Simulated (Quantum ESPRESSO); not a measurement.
# AlAs (F-43m) in Quantum ESPRESSO: a series of runs, part 4 of 6

Quantum ESPRESSO 7.5. The steps go on from the part before.

**5. Phonons and Raman activities, PBEsol**

Input file pw.in:

```
&CONTROL
  calculation = 'scf'
  prefix = 'pwscf'
  outdir = './tmp'
  pseudo_dir = './pseudo'
  tprnfor = .true.
  tstress = .true.
  disk_io = 'low'
/
&SYSTEM
  ibrav = 0
  nat = 2
  ntyp = 2
  ecutwfc = 45
  ecutrho = 360
  nbnd = 9
  occupations = 'smearing'
  smearing = 'fd'
  degauss = 0.00367493
/
&ELECTRONS
  conv_thr = 4d-10
  electron_maxstep = 120
  mixing_beta = 0.5
/
ATOMIC_SPECIES
As    74.9216 as_pbesol_v1.uspp.F.UPF
Al    26.9815 al_pbesol_v1.uspp.F.UPF
CELL_PARAMETERS angstrom
   0.0000000000    2.8304000000    2.8304000000
   2.8304000000    0.0000000000    2.8304000000
   2.8304000000    2.8304000000    0.0000000000
ATOMIC_POSITIONS crystal
As     0.7500000000    0.7500000000    0.7500000000
Al     0.0000000000    0.0000000000    0.0000000000
K_POINTS automatic
6 6 6 1 1 1
```

Input file relax.in:

```
&CONTROL
  calculation = 'vc-relax'
  prefix = 'pwscf'
  outdir = './tmp'
  pseudo_dir = './pseudo'
  tprnfor = .true.
  tstress = .true.
  disk_io = 'low'
  nstep = 40
  forc_conv_thr = 0.0001
  etot_conv_thr = 1d-06
/
&SYSTEM
  ibrav = 0
  nat = 2
  ntyp = 2
  ecutwfc = 45
  ecutrho = 360
  nbnd = 9
  occupations = 'smearing'
  smearing = 'fd'
  degauss = 0.00367493
/
&ELECTRONS
  conv_thr = 4d-10
  electron_maxstep = 120
  mixing_beta = 0.5
/
&IONS
  ion_dynamics = 'bfgs'
/
&CELL
  cell_dynamics = 'bfgs'
  press = 0
  press_conv_thr = 0.2
/
ATOMIC_SPECIES
As    74.9216 as_pbesol_v1.uspp.F.UPF
Al    26.9815 al_pbesol_v1.uspp.F.UPF
CELL_PARAMETERS angstrom
   0.0000000000    2.8304000000    2.8304000000
   2.8304000000    0.0000000000    2.8304000000
   2.8304000000    2.8304000000    0.0000000000
ATOMIC_POSITIONS crystal
As     0.7500000000    0.7500000000    0.7500000000
Al     0.0000000000    0.0000000000    0.0000000000
K_POINTS automatic
6 6 6 1 1 1
```

Input file scf2.in:

```
&CONTROL
  calculation = 'scf'
  prefix = 'pwscf'
  outdir = './tmp'
  pseudo_dir = './pseudo'
  tprnfor = .true.
  tstress = .true.
  disk_io = 'low'
/
&SYSTEM
  ibrav = 0
  nat = 2
  ntyp = 2
  ecutwfc = 45
  ecutrho = 360
  nbnd = 9
  occupations = 'fixed'
/
&ELECTRONS
  conv_thr = 1d-13
  electron_maxstep = 120
  mixing_beta = 0.5
  startingpot = 'file'
  startingwfc = 'file'
/
ATOMIC_SPECIES
As    74.9216 as_pbesol_v1.uspp.F.UPF
Al    26.9815 al_pbesol_v1.uspp.F.UPF
CELL_PARAMETERS angstrom
   0.0000000000    2.8398820557    2.8398820557
   2.8398820557    0.0000000000    2.8398820557
   2.8398820557    2.8398820557    0.0000000000
ATOMIC_POSITIONS crystal
As     0.7500000000    0.7500000000    0.7500000000
Al     0.0000000000    0.0000000000    0.0000000000
K_POINTS automatic
6 6 6 1 1 1
```

Input file ph.in:

```
raman of AlAs
&INPUTPH
  prefix = 'pwscf'
  outdir = './tmp'
  tr2_ph = 1d-16
  fildyn = 'dyn'
  niter_ph = 60
  alpha_mix(1) = 0.7
  epsil = .true.
/
0.0000000000 0.0000000000 0.0000000000
```

Input file dynmat.in:

```
&INPUT
  fildyn = 'dyn'
  asr = 'crystal'
  lperm = .true.
  filout = 'dynmat.disp'
  fileig = 'dynmat.eig'
/
```

Input file dynmat_lo.in:

```
&INPUT
  fildyn = 'dyn'
  asr = 'crystal'
  filout = 'dynmat_lo.disp'
  fileig = 'dynmat_lo.eig'
  q(1) = 0
  q(2) = 0
  q(3) = 1
/
```

Input file scf_1x+.in:

```
&CONTROL
  calculation = 'scf'
  prefix = 'pwscf'
  outdir = './tmp'
  pseudo_dir = './pseudo'
  tprnfor = .true.
  disk_io = 'low'
/
&SYSTEM
  ibrav = 0
  nat = 2
  ntyp = 2
  ecutwfc = 45
  ecutrho = 360
  nbnd = 9
  occupations = 'fixed'
/
&ELECTRONS
  conv_thr = 1d-12
  electron_maxstep = 120
  mixing_beta = 0.5
/
ATOMIC_SPECIES
As    74.9216 as_pbesol_v1.uspp.F.UPF
Al    26.9815 al_pbesol_v1.uspp.F.UPF
CELL_PARAMETERS angstrom
   0.0000000000    2.8398820557    2.8398820557
   2.8398820557    0.0000000000    2.8398820557
   2.8398820557    2.8398820557    0.0000000000
ATOMIC_POSITIONS crystal
As     0.7473590453    0.7526409547    0.7526409547
Al     0.0000000000    0.0000000000    0.0000000000
K_POINTS automatic
6 6 6 1 1 1
```

Input file eps_1x+.in:

```
dielectric tensor, atom 1 moved
&INPUTPH
  prefix = 'pwscf'
  outdir = './tmp'
  tr2_ph = 1d-15
  epsil = .true.
  trans = .false.
  zeu = .false.
/
0.0 0.0 0.0
```

Input file scf_1x-.in:

```
&CONTROL
  calculation = 'scf'
  prefix = 'pwscf'
  outdir = './tmp'
  pseudo_dir = './pseudo'
  tprnfor = .true.
  disk_io = 'low'
/
&SYSTEM
  ibrav = 0
  nat = 2
  ntyp = 2
  ecutwfc = 45
  ecutrho = 360
  nbnd = 9
  occupations = 'fixed'
/
&ELECTRONS
  conv_thr = 1d-12
  electron_maxstep = 120
  mixing_beta = 0.5
/
ATOMIC_SPECIES
As    74.9216 as_pbesol_v1.uspp.F.UPF
Al    26.9815 al_pbesol_v1.uspp.F.UPF
CELL_PARAMETERS angstrom
   0.0000000000    2.8398820557    2.8398820557
   2.8398820557    0.0000000000    2.8398820557
   2.8398820557    2.8398820557    0.0000000000
ATOMIC_POSITIONS crystal
As     0.7526409547    0.7473590453    0.7473590453
Al     0.0000000000    0.0000000000    0.0000000000
K_POINTS automatic
6 6 6 1 1 1
```

Input file eps_1x-.in:

```
dielectric tensor, atom 1 moved
&INPUTPH
  prefix = 'pwscf'
  outdir = './tmp'
  tr2_ph = 1d-15
  epsil = .true.
  trans = .false.
  zeu = .false.
/
0.0 0.0 0.0
```

Potentials or basis: GBRV 1.5 PBEsol.

On the command line:

```bash
$ OMP_NUM_THREADS=1 pw.x -in pw.in > pw.out
$ OMP_NUM_THREADS=1 pw.x -in relax.in > relax.out
$ OMP_NUM_THREADS=1 pw.x -in scf2.in > scf2.out
$ OMP_NUM_THREADS=1 ph.x -in ph.in > ph.out
$ OMP_NUM_THREADS=1 dynmat.x -in dynmat.in > dynmat.out
$ OMP_NUM_THREADS=1 dynmat.x -in dynmat_lo.in > dynmat_lo.out
$ OMP_NUM_THREADS=1 pw.x -in scf_1x+.in > scf_1x+.out
$ OMP_NUM_THREADS=1 ph.x -in eps_1x+.in > eps_1x+.out
$ OMP_NUM_THREADS=1 pw.x -in scf_1x-.in > scf_1x-.out
$ OMP_NUM_THREADS=1 ph.x -in eps_1x-.in > eps_1x-.out
$ OMP_NUM_THREADS=1 pw.x -in scf_1y+.in > scf_1y+.out
$ OMP_NUM_THREADS=1 ph.x -in eps_1y+.in > eps_1y+.out
$ OMP_NUM_THREADS=1 pw.x -in scf_1y-.in > scf_1y-.out
$ OMP_NUM_THREADS=1 ph.x -in eps_1y-.in > eps_1y-.out
$ OMP_NUM_THREADS=1 pw.x -in scf_1z+.in > scf_1z+.out
$ OMP_NUM_THREADS=1 ph.x -in eps_1z+.in > eps_1z+.out
$ OMP_NUM_THREADS=1 pw.x -in scf_1z-.in > scf_1z-.out
$ OMP_NUM_THREADS=1 ph.x -in eps_1z-.in > eps_1z-.out
```

pw.out:

```text
This program is part of the open-source Quantum ESPRESSO suite
     for quantum simulation of materials; please cite
[... 9 lines left out ...]
     --------------------
     sticks:   dense  smooth     PW     G-vecs:    dense   smooth      PW
     Sum        1417     703    223                35341    12387    2133

     Using Slab Decomposition

     bravais-lattice index     =            0
     lattice parameter (alat)  =       7.5642  a.u.
     unit-cell volume          =     306.0343 (a.u.)^3
     number of atoms/cell      =            2
     number of atomic types    =            2
     number of electrons       =         8.00
     number of Kohn-Sham states=            9
     kinetic-energy cutoff     =      45.0000  Ry
     charge density cutoff     =     360.0000  Ry
     scf convergence threshold =      4.0E-10
     mixing beta               =       0.5000
     number of iterations used =            8  plain     mixing
     Exchange-correlation= SLA  PW   PSX  PSC
                           (   1   4  10   8   0   0   0)

[... 156 lines left out ...]
    13.4411
[... 73 lines left out ...]
    -5.1967  -0.5645   2.3284   2.6499   6.3524   7.3430  14.3048  14.4071
    15.8044

          k =-0.5303 0.1768-0.0589 (  1565 PWs)   bands (ev):

    -5.4946  -0.0956   2.1303   2.8127   7.3652   8.6884  11.2213  13.1039
    15.0200

          k =-0.4125 0.0589 0.0589 (  1565 PWs)   bands (ev):
[... 51 lines left out ...]
    -5.5500  -0.6021   2.4555   3.6537   7.7764   9.4734  10.3147  12.8609
    14.1052

     the Fermi energy is     5.5216 ev

!    total energy              =     -46.71046968 Ry
     estimated scf accuracy    <          1.2E-11 Ry
     smearing contrib. (-TS)   =      -0.00000000 Ry
     internal energy E=F+TS    =     -46.71046968 Ry

     The total energy is F=E-TS. E is the sum of the following terms:
     one-electron contribution =       4.04838792 Ry
     hartree contribution      =       1.61813600 Ry
     xc contribution           =     -35.55570668 Ry
     ewald contribution        =     -16.82128693 Ry

     convergence has been achieved in   8 iterations

     Forces acting on atoms (cartesian axes, Ry/au):

     atom    1 type  1   force =    -0.00000000   -0.00000000   -0.00000000
     atom    2 type  2   force =     0.00000000   -0.00000000    0.00000000

     Total force =     0.000000     Total SCF correction =     0.000000

     Computing stress (Cartesian axis) and pressure

          total   stress  (Ry/bohr**3)                   (kbar)     P=        7.41
   0.00005040  -0.00000000   0.00000000            7.41       -0.00        0.00
  -0.00000000   0.00005040   0.00000000           -0.00        7.41        0.00
   0.00000000   0.00000000   0.00005040            0.00        0.00        7.41

=------------------------------------------------------------------------------=
   JOB DONE.
=------------------------------------------------------------------------------=
```

relax.out:

```text
This program is part of the open-source Quantum ESPRESSO suite
     for quantum simulation of materials; please cite
[... 9 lines left out ...]
     --------------------
     sticks:   dense  smooth     PW     G-vecs:    dense   smooth      PW
     Sum        1417     703    223                35341    12387    2133
[... 1672 lines left out ...]
   0.00000006   0.00000000  -0.00000000            0.01        0.00       -0.00
   0.00000000   0.00000006  -0.00000000            0.00        0.01       -0.00
  -0.00000000  -0.00000000   0.00000006           -0.00       -0.00        0.01

=------------------------------------------------------------------------------=
   JOB DONE.
=------------------------------------------------------------------------------=
```

scf2.out:

```text
This program is part of the open-source Quantum ESPRESSO suite
     for quantum simulation of materials; please cite
[... 9 lines left out ...]
     --------------------
     sticks:   dense  smooth     PW     G-vecs:    dense   smooth      PW
     Sum        1417     721    223                35629    12627    2229
[... 291 lines left out ...]
   0.00000006  -0.00000000  -0.00000000            0.01       -0.00       -0.00
  -0.00000000   0.00000006   0.00000000           -0.00        0.01        0.00
  -0.00000000   0.00000000   0.00000006           -0.00        0.00        0.01

=------------------------------------------------------------------------------=
   JOB DONE.
=------------------------------------------------------------------------------=
```

Wall time 25 min (1 thread of Arm Neoverse V1, shared host); peak memory 0.19 GiB.

What came out:

| Property | Result |
| --- | --- |
| Free energy | -635.5294 eV |
| Relaxed volume | 22.90 Å³/atom |
| Relaxed cell | a = 4.016 Å, b = 4.016 Å, c = 4.016 Å, α = 60.00°, β = 60.00°, γ = 60.00° |
| Space group after relaxing (to 0.05 Å) | F-43m (No. 216) |
| Pressure after relaxing | 0.0 GPa |
| Electronic dielectric tensor (diagonal) | 9.63 |
| Born charges (mean of the diagonal) | As -2.15; Al +2.14 e |
| Highest phonon frequency at Γ, LO-TO splitting left out | 354 cm⁻¹ |
| Static dielectric tensor (diagonal) | 11.61 |

The path:
```csv
step,energy change (eV),largest force (eV/Å),pressure (GPa),volume (Å³)
1,0.0000,0.0000,0.74,45.35
2,-0.0006,0.0000,0.46,45.52
3,-0.0010,0.0000,0.15,45.71
4,-0.0010,0.0000,0.00,45.81
5,-0.0010,0.0000,0.00,45.81
```

Final structure:
```cif
data_structure
_symmetry_space_group_name_H-M 'P 1'
_symmetry_Int_Tables_number 1
_cell_length_a 4.0162
_cell_length_b 4.0162
_cell_length_c 4.0162
_cell_angle_alpha 60.000
_cell_angle_beta 60.000
_cell_angle_gamma 60.000
_cell_volume 45.81
loop_
_atom_site_label
_atom_site_type_symbol
_atom_site_fract_x
_atom_site_fract_y
_atom_site_fract_z
_atom_site_occupancy
As1 As 0.75000 0.75000 0.75000 1
Al1 Al 0.00000 0.00000 0.00000 1
```

Phonon frequencies in cm⁻¹ (negative: imaginary):
| q point | frequencies |
| --- | --- |
| (0.000, 0.000, 0.000) | -5 -5 -5 354 354 354 |

Electronic dielectric tensor:
```
9.63 0.00 0.00
0.00 9.63 0.00
0.00 0.00 9.63
```

Born effective charge tensors (e):
atom 1, As
```
-2.15  0.00  0.00
 0.00 -2.15  0.00
 0.00  0.00 -2.15
```
atom 2, Al
```
2.14 0.00 0.00
0.00 2.14 0.00
0.00 0.00 2.14
```

Optical modes at Γ, degenerate ones joined, polar ones without the macroscopic field:
| cm⁻¹ | components | symmetry | active in | IR intensity, summed ((D/Å)²/amu) |
| --- | --- | --- | --- | --- |
| 354 | 3 | T2 | IR and Raman | 16.03 |

Zone-centre frequencies without and with the macroscopic field along z (cm⁻¹):
```tsv
	optical modes in rising order
without	354 354 354
with the field	354 354 389
```

Static dielectric tensor, electrons and zone-centre modes:
```
11.61  0.00  0.00
 0.00 11.61  0.00
 0.00  0.00 11.61
```

Non-resonant Raman activities from finite differences of the dielectric tensor, degenerate modes summed:
| cm⁻¹ | modes | symmetry | activity (Å⁴/amu) |
| --- | --- | --- | --- |
| 354 | 3 | T2 | 279.6 |

Volume times the derivative of the susceptibility by an atom's move (Å²), components over 0.05:
```csv
atom,move,component,value
1 As,x,yz,-9.38
1 As,y,xz,-9.38
1 As,z,xy,-9.38
2 Al,x,yz,9.38
2 Al,y,xz,9.38
2 Al,z,xy,9.38
```

(Continued in part 5 of 6.)
